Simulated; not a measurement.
**TlCl: band structure with HSE06**

Crystal: TlCl.

```xyz
2
Lattice="3.8340 0.0000 0.0000 0.0000 3.8340 0.0000 0.0000 0.0000 3.8340" Properties=species:S:1:pos:R:3 pbc="T T T"
Tl    0.0000    0.0000    0.0000
Cl    1.9170    1.9170    1.9170
```

```
Program                             : unnamed code
Task                                : band structure
Functional                          : HSE06
Potentials or basis                 : built-in PAW
Cutoff                              : 420 eV (not typed: the program's choice for these potentials)
k mesh                              : 6 × 6 × 6
Occupations                         : fermi-dirac, width 0.05 eV
Spin                                : no spin polarisation
Path                                : [["G", "X", "M", "G", "R", "X"], ["M", "R"]]
Points for each segment of the path : 4
```

```yaml
Pressure: 1.0 GPa
Band_gap_on_the_k_mesh: 2.83 eV, direct
Band_gap_along_the_path: 2.83 eV, direct
```

Levels at the corners of the path, in eV from the valence-band top:
| point | band 6 | band 7 | band 8 | band 9 | band 10 | band 11 | band 12 | band 13 | band 14 | band 15 |
| --- | --- | --- | --- | --- | --- | --- | --- | --- | --- | --- |
| Γ | -11.02 | -4.71 | -1.90 | -1.90 | -1.90 | 8.73 | 8.73 | 8.98 | 8.98 | 8.98 |
| X | -11.02 | -5.91 | -1.45 | -1.45 | 0.00 | 2.83 | 7.58 | 7.58 | 9.73 | 12.54 |
| M | -10.95 | -3.44 | -3.44 | -3.38 | -1.39 | 5.81 | 5.81 | 9.38 | 9.67 | 12.46 |
| Γ | -11.02 | -4.71 | -1.90 | -1.90 | -1.90 | 8.73 | 8.73 | 8.98 | 8.98 | 8.98 |
| R | -10.94 | -2.46 | -2.46 | -2.46 | -2.03 | 3.31 | 3.31 | 3.31 | 14.07 | 14.07 |
| X | -11.02 | -5.91 | -1.45 | -1.45 | 0.00 | 2.83 | 7.58 | 7.58 | 9.73 | 12.54 |
| M | -10.95 | -3.44 | -3.44 | -3.38 | -1.39 | 5.81 | 5.81 | 9.38 | 9.67 | 12.46 |
| R | -10.94 | -2.46 | -2.46 | -2.46 | -2.03 | 3.31 | 3.31 | 3.31 | 14.07 | 14.07 |

It took 38 s on 1 × NVIDIA H100 80GB HBM3 with 2 threads of AMD EPYC 7R13 Processor (Zen 3), on a shared host, peak memory 2.7 GiB.

Caveat: spin-orbit coupling is left out, which as a rule narrows the gap of such compounds by several tenths of an eV; the PAW data sets come from PBE, with cores solved anew for the run's functional, which leaves a small shift of forces and pressure; the thresholds are loose for stress.
